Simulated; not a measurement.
Method: DFT PBE, scalar-relativistic, plane waves, PAW. All cells share a 420 eV cutoff and Γ-centred k meshes spaced at most about 0.3 Å⁻¹ (about 0.25 or finer for metals, 2π included). No spin polarisation.

Each guess is relaxed in cell and atoms at zero pressure, on a coarse mesh first where it starts far from rest and then on a converged one. The steps can't lower the symmetry of the start, but it can rise. Energies are static (0 K, no zero-point motion).

This guess for Ag2F isn't its lowest structure:

```yaml
crystal:
  lattice:
    - [2.99163, -3.00781, 0.00000]
    - [2.99163, 3.00781, 0.00000]
    - [0.00000, 0.00000, 3.04177]
  atoms:
    - { symbol: Ag, position: [0.00000, 0.50000, 0.50000] }
    - { symbol: Ag, position: [0.50000, 0.00000, 0.50000] }
    - { symbol: F, position: [0.50000, 0.50000, 0.50000] }
```

Q: What does it relax into?

A: Cmmm at 18.2 Å³/atom → Cmmm at 20.3 Å³/atom. Conventional cell: a = 5.740 Å, b = 7.356 Å, c = 2.883 Å. Ag has 2 F at 2.33 Å and 4 Ag at 2.87–2.88 Å; F is surrounded by 4 Ag at 2.33 Å and 2 F at 2.88 Å.

```
Ag F
1.0
     2.86996   -3.67792    0.00000
     2.86996    3.67792    0.00000
     0.00000    0.00000    2.88255
Ag F
2 1
Direct
  0.00000 0.50000 0.50000
  0.50000 0.00000 0.50000
  0.50000 0.50000 0.50000
```

Q: Compare it with the lowest Ag2F structure at this level.

A: It lies 0.41 eV/atom above the lowest of the 4 forms computed, a structure that the Crystallography Open Database (COD) lists, of the anti-cadmium iodide type. Space group P-3m1 (No. 164), trigonal, a = 3.046 Å, c = 5.790 Å. Ag is surrounded by 3 F at 2.50 Å, 3 Ag at 2.83 Å and 6 Ag at 3.05 Å; around F lie 6 Ag at 2.50 Å and 6 F at 3.05 Å. That form has 15.5 Å³/atom and no gap on its mesh, nor has the guess's end. Counting F atoms around Ag (those within 1.25 times the shortest such distance or 1.15 times the sum of covalent radii; the shortest distance is added where it is long for a bond), the guess's end has Ag 2 and the lowest form has Ag 3 from 2.5 Å.

In P-3m1, Cmmm an odd number of electrons in the primitive cell allows no gap without spin; a larger cell or a magnetic state could open one. A magnetic state wasn't ruled out in cells without spin, among them P-3m1, Cmmm. Some candidate types were left out of the draw beforehand, so a known form may be missing.
